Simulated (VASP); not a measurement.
**TaRu in VASP: the effect of functional**

The system is TaRu, a slab with vacuum.

```
CELL_PARAMETERS angstrom
3.18700 0.00000 0.00000
0.00000 3.18700 0.00000
0.00000 0.00000 26.15450
ATOMIC_POSITIONS crystal
Ta 0.50000 0.50000 0.28676
Ta 0.50000 0.50000 0.40861
Ta 0.50000 0.50000 0.53046
Ta 0.50000 0.50000 0.65232
Ru 0.00000 0.00000 0.34768
Ru 0.00000 0.00000 0.46954
Ru 0.00000 0.00000 0.59139
Ru 0.00000 0.00000 0.71324
```

Alike in all runs:

```yaml
Program: VASP 6.6.1
Task: work function
Cutoff: 520 eV
k_mesh: 6 × 6 × 1
Occupations: fermi-dirac, width 0.05 eV
Spin: no spin polarisation
```

```tsv
functional	potentials or basis	largest force (eV/Å)	work function (eV)
LDA	VASP PAW LDA potentials, release 64 (Ta_pv, Ru_pv)	3.53	4.46
PBEsol	VASP PAW PBE potentials, release 64 (Ta_pv, Ru_pv)	3.25	4.18
RPBE	VASP PAW PBE potentials, release 64 (Ta_pv, Ru_pv)	2.72	3.88
revPBE	VASP PAW PBE potentials, release 64 (Ta_pv, Ru_pv)	2.71	3.90
BLYP	VASP PAW PBE potentials, release 64 (Ta_pv, Ru_pv)	?	?
PW91	VASP PAW PBE potentials, release 64 (Ta_pv, Ru_pv)	2.78	4.12
```

**Question.** What does the run with functional BLYP give?

**Answer.** Largest force 2.88 eV/Å; work function 3.87 eV.

Caveats: the PAW data sets were made with another functional, which shifts forces and pressure a little (some runs).

Runs at the PBE level aren't shown here.

Timing: 6 timed runs behind this took 4.5 to 11 min of wall time each (median 5.3 min), on one MPI rank of AMD EPYC 9R45 (Zen 5). Launch command: `mpirun -np 1 vasp_std > vasp.out`. The hosts were shared with other jobs, which can slow a run.
